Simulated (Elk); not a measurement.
## CaF2 (Fluorite) under changes of volume

One of the cells (13.579 Å³/atom); the others are scaled copies at fixed shape and fractional positions:

```
CELL_PARAMETERS angstrom
0.00000 2.73100 2.73100
2.73100 0.00000 2.73100
2.73100 2.73100 0.00000
ATOMIC_POSITIONS crystal
Ca 0.00000 0.00000 0.00000
F 0.75000 0.75000 0.75000
F 0.25000 0.25000 0.25000
```

* Program: Elk 11.2.3 (patched build)
* Functional: PBEsol
* Potentials or basis: APW+lo converged
* rgkmax: 10
* k mesh: 8 × 8 × 8
* Occupations: fermi-dirac, width 0.05 eV
* Spin: no spin polarisation

| volume (Å³/atom) | energy over the lowest point (meV/atom) | gap on the mesh (eV) |
| --- | --- | --- |
| 12.764 | 5.52 | 7.47 |
| 13.036 | 1.11 | 7.34 |
| 13.308 | 0.00 | 7.22 |
| 13.579 | 1.85 | 7.11 |
| 13.851 | 6.33 | 6.99 |
| 14.122 | ? | ? |
| 14.394 | 22.09 | 6.78 |

**Question.** What does the run at 14.122 Å³/atom give?

**Answer.** Energy over the lowest point 13.16 meV/atom; gap on the mesh 6.88 eV.

Worked out: A Birch-Murnaghan fit of order 3 (a polynomial in V^(-2/3)) to the other rows has its minimum at 13.27 Å³/atom with B0 = V·E''(V) = 86 GPa and B' = 4.5. It gives 13.15 meV/atom at 14.122 Å³/atom, against the run's 13.16. A straight line through the other rows of the gap, of slope -5.73 eV per unit of ln V, gives 6.88 eV, against the run's 6.88.

Energies are extrapolated to zero smearing.

A mesh can miss the band edges.

Cost: 7 timed runs behind this (PBEsol equation of state; inputs of 3 atoms) took 20 to 23 s of wall time each (median 21 s), on 8 threads of Intel Xeon Platinum 8488C (Sapphire Rapids). Launch command: `OMP_NUM_THREADS=8 elk`. The hosts were shared with other jobs.
